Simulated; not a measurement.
The cell is HfS3 (P2_1/m) from a database of computed structures; cell and atoms were relaxed with r2SCAN+rVV10. The symmetry is P2_1/m (No. 11, monoclinic); conventional cell a = 5.104 Å, b = 3.597 Å, c = 8.985 Å, β = 97.4°, 20.44 Å³ an atom. Hf is surrounded by 8 S at 2.58–2.71 Å; S is surrounded by 1 S at 2.08 Å and 2 Hf at 2.60 Å; S is surrounded by 4 Hf at 2.58–2.71 Å; S is surrounded by 1 S at 2.08 Å and 2 Hf at 2.59 Å.

3 runs of the program on this cell differ in the functional (and in the settings that go with it). Levels are in eV from each run's valence top; v1 is the last filled band, c1 the first empty one.

Run A, mean stress +0.6 GPa (compression positive):

| point | v5 | v3 | v1 | c1 | c2 | c3 |
| --- | --- | --- | --- | --- | --- | --- |
| Γ | -0.58 | -0.33 | -0.01 | 2.72 | 3.52 | 5.49 |
| Z | -2.19 | -2.05 | -0.95 | 5.38 | 5.38 | 6.01 |
| D | -2.20 | -2.16 | -0.94 | 5.43 | 5.43 | 6.04 |
| B | -0.44 | -0.35 | -0.06 | 2.70 | 3.55 | 5.51 |

Run B, mean stress +0.7 GPa (compression positive):

| point | v5 | v3 | v1 | c1 | c2 | c3 |
| --- | --- | --- | --- | --- | --- | --- |
| Γ | -0.56 | -0.32 | -0.02 | 2.01 | 2.80 | 4.77 |
| Z | -2.15 | -2.02 | -0.93 | 4.65 | 4.65 | 5.27 |
| D | -2.17 | -2.12 | -0.92 | 4.70 | 4.70 | 5.30 |
| B | -0.43 | -0.34 | -0.06 | 1.98 | 2.83 | 4.79 |

Run C, mean stress +1.0 GPa (compression positive):

| point | v5 | v3 | v1 | c1 | c2 | c3 |
| --- | --- | --- | --- | --- | --- | --- |
| Γ | -0.48 | -0.28 | -0.03 | 1.49 | 2.18 | 4.13 |
| Z | -1.98 | -1.87 | -0.83 | 4.02 | 4.02 | 4.48 |
| D | -2.02 | -1.95 | -0.83 | 4.06 | 4.06 | 4.51 |
| B | -0.40 | -0.30 | -0.08 | 1.45 | 2.23 | 4.11 |

**Question.** Match the runs to r2SCAN, HSE06, PBE0.

**Answer.** A is PBE0, B is HSE06, C is r2SCAN. In order of the gap: r2SCAN 1.45, HSE06 1.98, PBE0 2.70 eV.

(Simulation; spin polarisation is off.)

Spin-orbit coupling is left out, which matters wherever the heavy atoms make up the band edges.

The program warns that its thresholds are loose for a hybrid's stress.

The meshes of the hybrids are coarse, so their gaps aren't converged to the digits shown.

Timing: 6 timed runs behind this (inputs of 8 atoms) took 19 s to 2.6 min of wall time each (median 86 s), on 4 threads of Arm Neoverse V1. Among them: PBE band structure, 19 s; r2SCAN single point, 26 s; r2SCAN+rVV10 relaxation, 2.1 min; HSE06 single point, 2.4 min; PBE0 single point, 2.6 min. Launch command: `dft run input.yaml --threads 4 --pin off --max-ram 5529MiB --backend cpu --events-out ev --progress --plain --runs-dir out`. Each time covers all that its run computed. The hosts were shared with other jobs. The program was a development build.
